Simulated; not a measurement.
**SiO2: clamped-ion strain scan**

Theory: DFT PBE+D3(BJ), scalar-relativistic, plane waves, PAW. Cutoff 420 eV, Γ-centred 6×6×4 k-points, Gaussian smearing of 0.05 eV. No spin polarisation. Energies are free energies at this smearing, counted from the undisturbed cell; pressure is positive in compression.

The starting cell (relaxed at this level):

```yaml
crystal:
  lattice:
    - [4.91528, 0.00000, 0.00000]
    - [-2.45764, 4.25676, 0.00000]
    - [0.00000, 0.00000, 5.42209]
  atoms:
    - { symbol: Si, position: [0.46612, 0.00000, 0.66667] }
    - { symbol: Si, position: [0.00000, 0.46612, 0.33333] }
    - { symbol: Si, position: [0.53388, 0.53388, 0.00000] }
    - { symbol: O, position: [0.27398, 0.41015, 0.22023] }
    - { symbol: O, position: [0.58985, 0.86384, 0.88690] }
    - { symbol: O, position: [0.13616, 0.72602, 0.55356] }
    - { symbol: O, position: [0.41015, 0.27398, 0.77977] }
    - { symbol: O, position: [0.86384, 0.58985, 0.11310] }
    - { symbol: O, position: [0.72602, 0.13616, 0.44644] }
```

The cell is strained by ε times the Voigt pattern (0, 0, 1, 0, 0, 0) (xx, yy, zz, yz, xz, xy; engineering shear) with fractional coordinates fixed.

```tsv
ε	ΔE (meV/atom)	stress summed along the pattern (GPa, tension positive)	pressure (GPa)	gap on the mesh (eV)
-0.1500	320.2	-59.78	42.6	6.51
-0.1125	171.2	-41.62	28.8	6.43
-0.0750	72.3	-25.75	17.4	6.29
-0.0375	17.1	-11.94	7.9	6.09
0.0000	0.0	0.02	0.0	5.83
0.0375	15.6	10.30	-6.5	5.52
0.0750	?	?	-11.8	5.17
0.1125	126.5	?	-16.1	?
0.1312	167.8	29.57	-18.0	4.58
0.1500	?	32.47	-19.6	?
```

**Question.** Give the withheld values.

**Answer.** ΔE (meV/atom) at ε = 0.0750: 59.3; stress summed along the pattern (GPa, tension positive) at ε = 0.0750: 19.04; stress summed along the pattern (GPa, tension positive) at ε = 0.1125: 26.39; gap on the mesh (eV) at ε = 0.1125: 4.79; ΔE (meV/atom) at ε = 0.1500: 213.7; gap on the mesh (eV) at ε = 0.1500: 4.38.

Time and hardware: 10 of the runs behind this (PBE+D3(BJ) single point; inputs of 9 atoms) took 2.2 to 2.8 s of wall time each (median 2.5 s), on 2 threads of Intel Xeon 6975P-C (Granite Rapids) or Intel Xeon Platinum 8488C (Sapphire Rapids). Launch command: `dft run input.yaml --threads 2 --pin off --max-ram 5120MiB --backend cpu --events-out ev --progress --plain --runs-dir out`. The hosts were shared, so the times are rough. The program was a development build.
